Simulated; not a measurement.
# CeMg across functionals

```
CELL_PARAMETERS angstrom
3.83872 0.00000 0.00000
0.00000 3.83872 0.00000
0.00000 0.00000 3.83872
ATOMIC_POSITIONS crystal
Ce 0.50000 0.50000 0.50000
Mg 0.00000 0.00000 0.00000
```

Atoms are numbered in the order listed.

Structure from Materials Project entry mp-1062 (possibly hypothetical), not relaxed further.

Semilocal functionals without a Hubbard term describe localised f shells poorly; where the shell is localised, the real material differs.

No spin–orbit coupling, which matters for the heavy atoms here.

One fixed cell is solved with several functionals by full-potential LAPW, scalar-relativistically. A positive pressure means that the functional wants a larger cell.

Sampling and basis: a Γ-centred 10×10×10 k mesh, Fermi–Dirac smearing of 0.03 eV, basis error target 0.25 meV/atom, no spin polarisation.

```csv
setting,P (GPa),"lowest level at Γ above −25 eV, from the valence-band top or, without a gap, the Fermi level (eV)"
r²SCAN,-0.67,-18.22
LDA,-3.70,-17.22
PBEsol,-2.27,-17.25
PBE,-0.49,-17.30
```

Run times: 4 timed runs behind this (inputs of 2 atoms) needed 21 to 28 s of wall time each, on one thread (processor not recorded). The program was a development build.
